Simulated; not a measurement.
CsLuS₂ (R-3m) from a database of computed structures, relaxed with r2SCAN in a plane-wave code. It is trigonal, R-3m (No. 166); a = 3.999 Å, c = 24.101 Å in the conventional setting, 27.81 Å³ an atom. Cs is surrounded by 6 S at 3.46 Å; Lu is surrounded by 6 S at 2.72 Å; S is surrounded by 3 Lu at 2.72 Å and 3 Cs at 3.46 Å.

The axes x, y and z are those of this cell:
```
CELL_PARAMETERS angstrom
1.99934 1.15432 8.03355
-1.99934 1.15432 8.03355
0.00000 -2.30864 8.03355
ATOMIC_POSITIONS crystal
Cs 0.00000 0.00000 0.00000
Lu 0.50000 0.50000 0.50000
S 0.77378 0.77378 0.77378
S 0.22622 0.22622 0.22622
```

Unstrained: The PBE gap is indirect, 2.058 eV (Γ to F), below the direct gap of 2.755 eV at F. With r2SCAN the valence top lies at Γ and the conduction bottom at F, 2.429 eV higher; the smallest vertical gap, at F, is 3.142 eV. With HSE06 the valence top lies at Γ and the conduction bottom at F, 3.012 eV higher; the smallest vertical gap, at F, is 3.780 eV. Meshes: PBE 8×8×8, r2SCAN 8×8×8, HSE06 6×6×6. Strains are changes of length per length, and xy shears are angles. After each strain the atoms were relaxed again with r2SCAN in this cell and within any symmetry left, so distortions that break it or need a larger cell weren't tested; points keep the names that they have in the unstrained zone. The values are computed, spin-unpolarised, and not measurements.

Q: Apply xy shear, engineering strain (angle) -1.33 %. How far does the gap move, against the unstrained cell?

A: PBE: the gap goes from 2.058 to 2.017 eV (-0.041 eV); the F points, equivalent before, split by 27 meV, and the conduction bottom lies at those like (0, 1/2, 1/2); with r2SCAN the top three valence levels at Γ, grouped 2+1 from the top over 116 meV, become 1+1+1 over 144 meV. r2SCAN: the gap goes from 2.429 to 2.384 eV (-0.045 eV); the F points, equivalent before, split by 33 meV, and the conduction bottom lies at those like (0, 1/2, 1/2). The r2SCAN energy rises by 0.5 meV an atom.

Q: Estimate what isotropic -5.69 % on every length does to the gap.

A: PBE: the gap goes from 2.058 to 1.551 eV (-0.506 eV); with r2SCAN the top three valence levels at Γ, grouped 2+1 from the top over 116 meV, become 2+1 over 30 meV. r2SCAN: the gap goes from 2.429 to 1.919 eV (-0.510 eV). HSE06: the gap goes from 3.012 to 2.497 eV (-0.515 eV). The r2SCAN energy rises by 146.8 meV an atom.

Q: Apply uniaxial -2.47 % along x, other directions held. How far does the gap move, against the unstrained cell?

A: PBE: the gap goes from 2.058 to 1.890 eV (-0.168 eV); with r2SCAN the top three valence levels at Γ, grouped 2+1 from the top over 116 meV, become 1+1+1 over 223 meV. r2SCAN: the gap goes from 2.429 to 2.255 eV (-0.174 eV). The r2SCAN energy rises by 5.0 meV an atom.

Q: Estimate what biaxial +0.32 % in x and y, z held does to the gap.

A: PBE: the gap goes from 2.058 to 2.082 eV (+0.024 eV); with r2SCAN the top three valence levels at Γ, grouped 2+1 from the top over 116 meV, become 2+1 over 103 meV. r2SCAN: the gap goes from 2.429 to 2.453 eV (+0.024 eV). HSE06: the gap goes from 3.012 to 3.036 eV (+0.025 eV). The r2SCAN energy rises by 0.2 meV an atom.

Spin-orbit coupling is left out.

The splittings at Γ are without spin-orbit coupling, which regroups them where it is of like size.

Wall times with 4 atoms in the input: PBE single point (5 runs), 4.2 to 29 s each; r2SCAN single point (5 runs), 9.8 to 53 s each; HSE06 single point (3 runs), 4.2 to 4.9 min each. They ran on 4 threads of Arm Neoverse V1. Launch command: `dft run input.yaml --threads 4 --pin off --max-ram 4608MiB --backend cpu --events-out ev --progress --plain --runs-dir out`. This isn't a like-for-like benchmark. The hosts were shared, so the times are rough. The program was a development build.
